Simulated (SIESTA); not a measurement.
Write the native input for SIESTA 5.4.2 that does the following.

* Task: relaxation of cell and atoms
* Functional: PBE
* Potentials or basis: PseudoDojo 0.4 standard (PBE files)
* Basis: DZP (energy shift 0.003 Ry; two zetas on semicore shells)
* Grid cutoff: 800 Ry
* Energy shift: 0.003 Ry
* k mesh: 8 × 8 × 4
* Occupations: fermi-dirac, width 0.05 eV
* Spin: no spin polarisation
* optimiser: Broyden
* force tolerance: 0.02 eV/Å

Crystal: MoPt.

```
CELL_PARAMETERS angstrom
2.82147 0.00000 0.00000
-1.41074 2.44347 0.00000
0.00000 0.00000 4.52709
ATOMIC_POSITIONS crystal
Pt 0.33333 0.66667 0.50000
Mo 0.66667 0.33333 0.00000
```

The cell comes from a database or a generator and needn't be the stable form of this composition.

These files were run (other wordings do the same):

MoPt.fdf

```
SystemName                      MoPt
SystemLabel                     MoPt
NumberOfSpecies                 2
NumberOfAtoms                   2
%block ChemicalSpeciesLabel
  1  78 Pt
  2  42 Mo
%endblock ChemicalSpeciesLabel

LatticeConstant                 2.8214747300 Ang
%block LatticeParameters
  1.0000000000 1.0000000000 1.6045112692 90.0000000000 90.0000000000 120.0000000002
%endblock LatticeParameters
AtomicCoordinatesFormat         Fractional
%block AtomicCoordinatesAndAtomicSpecies
     0.3333333333     0.6666666667     0.5000000000  1  Pt
     0.6666666667     0.3333333333     0.0000000000  2  Mo
%endblock AtomicCoordinatesAndAtomicSpecies

%block kgrid.MonkhorstPack
    8   0   0  0.0
    0   8   0  0.0
    0   0   4  0.0
%endblock kgrid.MonkhorstPack
XC.Functional                   GGA
XC.Authors                      PBE
PAO.BasisSize                   DZP
PAO.EnergyShift                 0.003 Ry
Mesh.Cutoff                     800 Ry
OccupationFunction              FD
ElectronicTemperature           0.05 eV
MaxSCFIterations                120
SCF.MustConverge                false
SCF.Mixer.Method                Pulay
SCF.Mixer.Weight                0.25
SCF.Mixer.History               8
SCF.DM.Tolerance                5.0e-05
SCF.H.Tolerance                 1.0e-03 eV
WriteForces                     true
Charge.Mulliken                 end
MD.TypeOfRun                    Broyden
MD.Steps                        40
MD.MaxForceTol                  0.02 eV/Ang
MD.MaxDispl                     0.1 Ang
WriteCoorStep                   true
AtomCoorFormatOut               Fractional
MD.VariableCell                 true
MD.MaxStressTol                 0.1 GPa
%block PAO.Basis
  Pt 5
  n=5 0 2
    2.732 0.000
  n=6 0 2
    7.326 0.000
  n=5 1 2
    3.260 0.000
  n=6 1 1
    7.326
  n=5 2 2
    5.692 0.000
  Mo 5
  n=4 0 2
    3.234 0.000
  n=5 0 2
    8.986 0.000
  n=4 1 2
    3.729 0.000
  n=5 1 1
    8.986
  n=4 2 2
    6.762 0.000
%endblock PAO.Basis
```

Potentials or basis: PseudoDojo 0.4 standard (PBE files), DZP (energy shift 0.003 Ry; two zetas on semicore shells).

The run is started by

```bash
$ siesta < MoPt.fdf > MoPt.out 2>&1
```

It gave:

```json
{"Relaxed volume": "15.64 Å³/atom", "Relaxed cell": "a = 2.802 Å, b = 2.802 Å, c = 4.599 Å, α = 90.00°, β = 90.00°, γ = 120.00°", "Space group after relaxing (to 0.05 Å)": "P-6m2 (No. 187)", "Energy gained by relaxing": "6.4 meV/atom", "Ionic steps": "5", "Pressure after relaxing": "0.0 GPa", "Band gap on the k mesh": "none (metal or under the smearing width)"}
```

Caveat: short orbitals over semicore shells can move pressures by several GPa; the basis of atomic orbitals isn't converged, which shifts pressures, moduli and gaps.

It took 4.7 min on 1 thread of Intel(R) Xeon(R) 6975P-C (Granite Rapids), on a shared host, peak memory 0.45 GiB.
